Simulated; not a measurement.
# TlBiSe2 (R-3m): notebook

The runs below take TlBiSe2 through single point, with PBE.

All numbers are computed with an electronic-structure code; they aren't measurements. Logs are shortened: lines on timing, memory, paths and dates and some standing lists are left out, and cuts for length are marked.

## 1. The structure

Symmetry: R-3m, No. 166, trigonal system. Conventional cell: a = 4.282 Å, b = 4.282 Å, c = 22.755 Å, α = 90.00°, β = 90.00°, γ = 120.00°. Bi (site symmetry -3m) is surrounded by 6 Se at 2.97 Å. Tl (site symmetry -3m) is surrounded by 6 Se at 3.28 Å. Around Se (site symmetry 3m) lie 3 Bi at 2.97 Å and 3 Tl at 3.28 Å.

The cell comes from a database or a generator and needn't be the stable form of this composition.

## 2. Single point, PBE

File input.yaml:

```yaml
crystal:
  lattice:
    - [2.1411642013, 1.236201728, 7.58498069]
    - [-2.1411642013, 1.236201728, 7.58498069]
    - [0.0, -2.472403456, 7.58498069]
  atoms:
    - { symbol: Bi, position: [0.0, 0.0, 0.0] }
    - { symbol: Tl, position: [0.5, 0.5, 0.5] }
    - { symbol: Se, position: [0.26119637, 0.26119637, 0.26119637] }
    - { symbol: Se, position: [0.73880363, 0.73880363, 0.73880363] }
hamiltonian:
  xc: pbe
  pseudopotentials: { kind: paw }
kpoints:
  mp_grid: { grid: [7, 7, 7] }
scf:
  occupations: { method: gaussian, width: 0.016 }
output:
  forces: true
  stress: true
  eigenvalues: true
  write_density: true
  write_potential: true
  elf: true
  volumetric_format: npy
```

Potentials or basis: built-in PAW.

The run is started by

```sh
> dft run input.yaml --threads 2 --pin off --max-ram 5632MiB --backend cpu --events-out ev --progress --plain --runs-dir out
```

The log of the run:

```text
Warning: RAYON_NUM_THREADS=2 ignored (pool sized by the plan → 2); use --threads N
basis.fft_grid_basis auto: the FFT boxes are laid along the combinations [[1, -1, 0], [0, 1, 0], [0, -1, 1]] of the cell's own vectors, 4.282, 7.978 and 4.282 Å long. The dense box has 30×54×30 points. Along the cell's own vectors, as sized, it would have 54×54×54, 3.24 times as many. Of the 12 symmetry operations that the crystal satisfies within crystal.symmetry.tolerance (time reversal apart; of a slab, those that keep its plane) the dense box along the cell's own vectors carries 12, and the one as laid loses 8 of those. basis.fft_grid_basis: typed keeps the cell's own vectors: state it where this run's energies or levels are differenced outside the engine with another run's, or held beside a run that keeps those vectors. Those combinations have planes normal to reciprocal vector 3, as the cell's own vectors have. Each planar average written beside output.write_density, output.write_potential has a row for each plane of the box: 30. The volumetric files lie along those combinations, not along the cell's own vectors: a cube or XSF file states them, and fields.json those of NumPy files.
Engine: dft, x86_64-unknown-linux-gnu
Pseudopotentials: kind: paw
Pseudopotential: Bi, paw, valence charge 15, recommended cutoff 420 eV (normal), Bi.paw
Pseudopotential: Tl, paw, valence charge 13, recommended cutoff 420 eV (normal), Tl.paw
Pseudopotential: Se, paw, valence charge 16, recommended cutoff 420 eV (normal), Se.paw
Functional definition: PBE
  parameter kappa = 0.804
  parameter beta = 0.06672455060314922
  exchange = pbe_x(kappa = kappa, mu = beta*pi^2/3)
  correlation = pbe_c(beta = beta)
Crystal: 4 atoms, lattice volume = 120.461 Å³
Basis set: ecut = 420 eV, 2347 PW (Γ), FFT grids on a1−a2, a2, −a2+a3, exchange–correlation on 60×108×60 points (8 copies of the dense FFT grid, shifted against one another)
Bands: 36, of which v1, the nominal top of the filled ones, is band 30 counted from 1 (29 counted from 0)
Symmetry: 12 space group operations
Space group: R-3m (ITA 166), of the structure as read, at distance tolerance 4.9e-5 Å
k-points: 44 of 343
Non-local potential: Bi, projectors of the file, l = 0: 2, l = 1: 2, l = 2: 2, l = 3: 2
Non-local potential: Tl, projectors of the file, l = 0: 2, l = 1: 2, l = 2: 2, l = 3: 1
Non-local potential: Se, projectors of the file, l = 0: 2, l = 1: 2, l = 2: 3, l = 3: 1
PAW form: soft (Blöchl's): semilocal exchange-correlation on the pseudo side does not see the compensation charge
PAW one-centre angular grid: Bi, 590 points (default); XC on 64 Gauss nodes
PAW one-centre angular grid: Tl, 590 points (default); XC on 64 Gauss nodes
PAW one-centre angular grid: Se, 590 points (default); XC on 64 Gauss nodes
Initial density: superposition of atomic densities (neutral atoms: chi_scale 0, normalization atom), corrected by the library's trained network
Initial wavefunctions: pseudopotential atomic-orbital guess
Functional: x = pbe(κ = 0.804, μ = 0.2195149727645171), c = pbe(β = 0.06672455060314922)
SCF iter   1: F=—  HF=-34780.660074 eV  |F-HF|=—  |Δ(HF+E_count)|=         —  Δρ=7.85e-4  dr2=1.06e-3  ethr=1.77e-3  ⟨swp⟩=7.6  Hψ=6676  notcnv=0
preconditioner: auto → Resta (q_TF=auto, 2.429 Å⁻¹)  ε∞=4.0  [insulator: Δε(μ)=0.194 eV  Ē_g=10.612 eV  σ=0.016 eV  W_gap=1.00  n_scr=28 (ndim 8)  ℏωp=18.5 eV  f_vac=0.037  D(μ)=0.00/eV (n_scr^D=0)  ε∞_Penn≈4.0]
SCF iter   2: F=—  HF=-34780.658288 eV  |F-HF|=—  |Δ(HF+E_count)|=   1.79e-3  Δρ=3.84e-4  dr2=1.17e-4  ethr=1.77e-6  ⟨swp⟩=2.1  Hψ=3460  notcnv=0  defer=63
SCF iter   3: F=—  HF=-34780.658387 eV  |F-HF|=—  |Δ(HF+E_count)|=   9.99e-5  Δρ=2.01e-4  dr2=3.45e-5  ethr=1.95e-7  ⟨swp⟩=2.0  Hψ=2396  notcnv=0  defer=63
SCF iter   4: F=—  HF=-34780.658448 eV  |F-HF|=—  |Δ(HF+E_count)|=   6.08e-5  Δρ=5.17e-5  dr2=4.52e-6  ethr=5.75e-8  ⟨swp⟩=2.0  Hψ=2177  notcnv=0  defer=63
SCF iter   5: F=—  HF=-34780.658455 eV  |F-HF|=—  |Δ(HF+E_count)|=   7.00e-6  Δρ=1.86e-5  dr2=8.35e-7  ethr=7.54e-9  ⟨swp⟩=2.0  Hψ=2837  notcnv=0  defer=63
SCF iter   6: F=—  HF=-34780.658456 eV  |F-HF|=—  |Δ(HF+E_count)|=   4.61e-7  Δρ=9.78e-6  dr2=1.36e-7  ethr=1.39e-9  ⟨swp⟩=2.0  Hψ=2837  notcnv=0  defer=63
SCF iter   7: F=-34780.658456 eV  HF=-34780.658456 eV  |F-HF|=1.46e-8  |Δ(HF+E_count)|=   2.20e-7  Δρ=2.23e-6  dr2=8.43e-9  ethr=1.67e-10  ⟨swp⟩=13.4  Hψ=11763  notcnv=0
SCF 1 converged in 7 iterations: F = -34780.658456 eV  dr2 = 8.43e-9
SCF converged after 7 iterations
Free energy (F): -34780.658456 eV
Harris-Foulkes:  -34780.658456 eV  (|F-HF|=1.46e-8)
Internal energy: -34780.658456 eV  (E = F + TS)
E sigma→0 (E₀):  -34780.658456 eV
Fermi energy:    8.336295 eV
--- Per-component energies (eV) ---
  E_band       = -897.295645
  E_kinetic    = 869.643900
  E_local      = -7682.983926  (includes V_loc(G=0)·N_el)
  E_nonlocal   = -311.833712
  E_hartree    = 3414.714946
  E_xc         = -591.619479
  E_vxc        = -483.679135  (∫ρ·V_xc dr)
  E_paw        = -24647.622238  (= ΣΔE_a)
  E_vpaw       = -117.870513  (= ΣTr[D̂ρ^β])
  E_aug_tail   = -0.001577  (compensation charges beyond the density's cutoff)
  E_ewald      = -5830.956369
  E_smearing   = -0.000000  (= −TS)
  E_closure    = 0.000000  (closes the sum)
  Σ components = -34780.658456   (vs F -34780.658456, Δ=0.00e0)
--- Forces (eV/Å), atoms counted from 1 ---
  atom   1  Bi    -0.00000000     0.00000000    -0.00000000
  atom   2  Tl    -0.00000000     0.00000000     0.00000000
  atom   3  Se     0.00000000    -0.00000000    -0.09841547
  atom   4  Se    -0.00000000     0.00000000     0.09841547
  max |Σ_I F_I| component: 5.78e-19 eV/Å
--- Stress (GPa, compression-positive) ---
        1.052396       0.000000       0.000000
        0.000000       1.052396       0.000000
        0.000000       0.000000       0.989188
  P = ⅓ Tr σ = 1.0313 GPa (10.313 kbar)
--- Band table (eV; the first three rows and the last of 44) ---
  k-point 0: bands = ["-38.9198", "-38.9198", "-38.9198", "-38.9198", "-38.9177", "-38.9177", "-38.9176", "-38.9176", "-38.9164", "-38.9163", "-14.8682", "-14.8670", "-14.8670", "-14.8573", "-14.8573", "-5.6704", "-4.1877", "-2.6217", "-2.6217", "-2.5832", "-2.5522", "-2.5522", "-1.0864", "2.7158", "6.2643", "6.3013", "6.3013", "6.9310", "6.9310", "8.2369", "8.4357", "9.8996", "9.8996", "13.2900", "13.8213", "13.8213"]
  k-point 1: bands = ["-38.9198", "-38.9198", "-38.9198", "-38.9198", "-38.9177", "-38.9177", "-38.9176", "-38.9176", "-38.9164", "-38.9163", "-14.8695", "-14.8658", "-14.8640", "-14.8590", "-14.8573", "-5.5091", "-4.1455", "-2.6182", "-2.6066", "-2.5729", "-2.5549", "-2.5419", "-1.1837", "2.5565", "5.5334", "5.9712", "6.2300", "6.8736", "6.8917", "7.5474", "9.4104", "10.2861", "10.7190", "12.3668", "13.0086", "13.4070"]
  k-point 2: bands = ["-38.9198", "-38.9198", "-38.9198", "-38.9198", "-38.9177", "-38.9177", "-38.9177", "-38.9176", "-38.9163", "-38.9163", "-14.8757", "-14.8640", "-14.8609", "-14.8585", "-14.8536", "-5.0600", "-4.0543", "-2.6241", "-2.5772", "-2.5558", "-2.5514", "-2.5229", "-1.5636", "2.5544", "4.1772", "5.4503", "6.0024", "6.7154", "6.7165", "7.3405", "9.9591", "10.4015", "10.9537", "12.3545", "12.9697", "13.1533"]
  k-point 43: bands = ["-38.9198", "-38.9198", "-38.9198", "-38.9198", "-38.9177", "-38.9177", "-38.9176", "-38.9176", "-38.9164", "-38.9163", "-14.8695", "-14.8658", "-14.8640", "-14.8590", "-14.8573", "-5.4593", "-4.2570", "-2.6335", "-2.6066", "-2.5730", "-2.5631", "-2.5548", "-0.9801", "2.4404", "5.3067", "5.9011", "6.0243", "7.0078", "7.3972", "7.8908", "9.4197", "9.9108", "10.2649", "12.4529", "12.7891", "13.2482"]
```

rho_z.tsv:

```text
# z_ang	rho[e/angstrom^3]
# format = dft-planar-average/11
# lattice	2.141164201	1.236201728	7.584980690
# lattice	-2.141164201	1.236201728	7.584980690
# lattice	0.000000000	-2.472403456	7.584980690
# sites	4
# site	83	0.000000000	0.000000000	0.000000000
# site	81	0.000000000	0.000000000	11.377471035
# site	34	0.000000000	0.000000000	5.943508268
# site	34	0.000000000	0.000000000	16.811433802
0.000000	4.522118e-1
0.265925	4.441620e-1
0.531851	4.251832e-1
0.797776	4.080079e-1
1.063702	4.125708e-1
1.329627	4.627883e-1
[... 22 lines left out ...]
7.445913	4.251832e-1
7.711838	4.441620e-1
```

v_z.tsv:

```text
# z_ang	v_es[eV]	v_tot[eV]
# format = dft-planar-average/11
# xc	pbe
# density_cutoff_ev	1680
# datasets	Bi=:simpson_from_first_knot:soft	Tl=:simpson_from_first_knot:soft	Se=:simpson_from_first_knot:soft
# lattice	2.141164201	1.236201728	7.584980690
# lattice	-2.141164201	1.236201728	7.584980690
# lattice	0.000000000	-2.472403456	7.584980690
# sites	4
# site	83	0.000000000	0.000000000	0.000000000
# site	81	0.000000000	0.000000000	11.377471035
# site	34	0.000000000	0.000000000	5.943508268
# site	34	0.000000000	0.000000000	16.811433802
0.000000	3.371644e0	-5.730311e0
0.265925	3.374738e0	-5.723066e0
0.531851	3.508882e0	-5.576178e0
0.797776	3.927695e0	-5.141654e0
1.063702	4.610983e0	-4.450455e0
1.329627	5.397820e0	-3.663369e0
[... 22 lines left out ...]
7.445913	3.508882e0	-5.576178e0
7.711838	3.374738e0	-5.723066e0
```

Wall time 17 s (2 threads of AMD EPYC (Zen 3), shared host); peak memory 0.52 GiB.

What came out:

* Free energy: -34780.6585 eV
* Pressure: 1.0 GPa
* Largest force: 0.098 eV/Å
* Band gap on the k mesh: 0.20 eV, direct

Forces in eV/Å, atoms in the order of the input:
```
Bi   0.000  0.000  0.000
Tl   0.000  0.000  0.000
Se   0.000  0.000 -0.098
Se   0.000  0.000  0.098
```

Levels at points of the mesh, in eV from the valence-band top:
```
           k point  band 28  band 29  band 30  band 31  band 32  band 33
(0.00, 0.00, 0.00)    -1.31    -1.31     0.00     0.20     1.66     1.66
```

Caveat: odd divisions of the mesh miss points on the zone boundary, where band edges often lie, so the gap on the mesh can be too wide; spin-orbit coupling is left out, which as a rule narrows the gap of such compounds by several tenths of an eV. A k mesh can miss the band edges.

[end of part 1 of 2]
